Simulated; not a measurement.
Input and command of a calculation (plane waves; scalar-relativistic PAW potentials unless the input names others):

```yaml
crystal:
  lattice:
    - [4.6092146894, 0.0, 0.0]
    - [-2.3046073447, 3.9916970125, 0.0]
    - [0.0, 0.0, 7.498371292]
  atoms:
    - { symbol: Mg, position: [0.3333333333, 0.6666666667, -0.0032625873] }
    - { symbol: Mg, position: [0.6666666667, 0.3333333333, 0.4967374127] }
    - { symbol: Te, position: [0.3333333333, 0.6666666667, 0.3732625873] }
    - { symbol: Te, position: [0.6666666667, 0.3333333333, 0.8732625873] }
basis:
  ecutwfc: 420
kpoints:
  mp_grid: { grid: [6, 6, 4] }
hamiltonian:
  xc: pbe
scf:
  occupations: { method: gaussian, width: 0.02 }
  convergence: { dr2_threshold: 0.0 }
  max_iter: 100
output:
  forces: true
  eigenvalues: true
  stress: true
```

```bash
dft run input.yaml --threads 4 --pin off --max-ram 9216MiB --backend cpu --events-out ev --progress --plain --runs-dir out
```

Q: Will this input run?

A: The program refuses it, because of an SCF threshold below what rounding errors let most runs reach (scf.convergence.dr2_threshold: not typed → 0.0). Without that key it is accepted.

Abridged log:
```
Error: invalid value for `scf.convergence.dr2_threshold`: must be finite and > 0; got 0 eV
```